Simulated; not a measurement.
# Cs: what changed settings do

All trials start from this input:

```yaml
crystal:
  lattice:
    - [-2.5538463026, 2.5538463026, 9.5960667852]
    - [2.5538463026, -2.5538463026, 9.5960667852]
    - [2.5538463026, 2.5538463026, -9.5960667852]
  atoms:
    - { symbol: Cs, position: [0.25, 0.75, 0.5] }
    - { symbol: Cs, position: [0.5, 0.5, 0.0] }
basis:
  ecutwfc: 420
kpoints:
  mp_grid: { grid: [4, 4, 4] }
hamiltonian:
  xc: pbe
scf:
  occupations: { method: gaussian, width: 0.1 }
output:
  forces: true
  stress: true
  eigenvalues: true
```

Command:

```bash
dft run input.yaml --threads 1 --pin off --max-ram 1331MiB --backend cpu --events-out ev --progress --plain --runs-dir out
```

The run converges in 6 SCF iterations on 13 irreducible k-points: pressure -0.03 GPa, no gap.

Settings here are deliberately varied, not converged. Each trial's input is given as a difference from the reference's; energies are extrapolated to zero smearing where there is one, and pressure is positive in compression. Charged cells sit in a uniform background, and their pressures hang on that convention.

Trial 1:

```diff
 basis:
-  ecutwfc: 420
+  ecutwfc: 430
+  ecutrho_ratio: 12
```

The run converges in 6 SCF iterations on 13 irreducible k-points: the reference's energy to 0.01 meV per atom, pressure -0.03 GPa, no gap.

Trial 2:

```diff
 basis:
-  ecutwfc: 420
+  ecutwfc: 380
 kpoints:
-  mp_grid: { grid: [4, 4, 4] }
+  mp_grid: { grid: [2, 2, 2] }
 hamiltonian:
+  dispersion: d3bj
 scf:
-  occupations: { method: gaussian, width: 0.1 }
+  occupations: { method: fermi_dirac, width: 0.17 }
```

The run converges in 7 SCF iterations on 4 irreducible k-points: pressure -0.19 GPa, no gap. It warns that the cutoff lies under the recommended one, 420 eV for these potentials.

Trial 3:

```diff
 hamiltonian:
-  xc: pbe
+  xc: blyp
```

The run converges in 8 SCF iterations on 13 irreducible k-points: pressure 0.13 GPa, no gap.

Trial 4:

```diff
 kpoints:
-  mp_grid: { grid: [4, 4, 4] }
+  mp_grid: { grid: [1, 1, 1], shift: [0.5, 0.5, 0] }
 output:
+  efg: {}
```

The run converges in 9 SCF iterations on 1 irreducible k-point: energy 846 meV per atom above the reference, pressure -1.45 GPa, no gap. It warns that field gradients leave spin–orbit coupling out.

Trial 5 (atoms moved):

```diff
 crystal:
   atoms:
-    - { symbol: Cs, position: [0.25, 0.75, 0.5] }
-    - { symbol: Cs, position: [0.5, 0.5, 0.0] }
+    - { symbol: Cs, position: [0.2395991532, 0.7469433204, 0.4857742743] }
+    - { symbol: Cs, position: [0.5138345417, 0.5009946638, 0.0098402792] }
+total_charge: 0.1
 basis:
-  ecutwfc: 420
+  ecutwfc: "9 Ha"
 kpoints:
-  mp_grid: { grid: [4, 4, 4] }
+  mp_grid: { grid: [1, 1, 1], shift: [0.5, 0.5, 0] }
 scf:
-  occupations: { method: gaussian, width: 0.1 }
+  occupations: { method: gaussian }
+  lower_state_search: standard
+  n_extra_bands: 5
+  eigensolver: { mixed_precision: false }
+  max_iter: 86
```

The run converges in 23 SCF iterations on 1 irreducible k-point: pressure -1.35 GPa (with the neutralising background of the charged cell) (unreliable at so low a cutoff), largest force 0.110 eV/Å (unreliable too), no gap. It warns that the cutoff lies under the recommended one, 420 eV for these potentials; that the state may be a saddle point, with a lower one beside it.

Trial 6:

```diff
 hamiltonian:
+  dispersion: d3bj
 scf:
+  n_extra_bands: 12
+  convergence: { dr2_threshold: "1e-12 eV" }
```

The run converges in 9 SCF iterations on 13 irreducible k-points: pressure -0.14 GPa, no gap.

Trial 7:

```diff
 scf:
-  occupations: { method: gaussian, width: 0.1 }
+  occupations: { method: cold, width: 0.0089 }
```

The run converges in 6 SCF iterations on 13 irreducible k-points: energy 1.52 meV per atom above the reference, pressure -0.03 GPa, no gap.

Trial 8:

```diff
 hamiltonian:
-  xc: pbe
+  xc: lda
 scf:
+  n_extra_bands: 12
 output:
+  populations: true
```

The run converges in 6 SCF iterations on 13 irreducible k-points: pressure -0.32 GPa, no gap.

Wall time of the runs with 2 atoms in the input: PBE+D3(BJ) single point (2 runs), 3 to 8.6 s each; PBE single point (5 runs), 4.2 to 10 s each; BLYP single point, 7.8 s; LDA single point, 8.9 s. They ran on one thread (processor not recorded). The times give a sense of scale, and aren't a controlled comparison. The program was a development build.
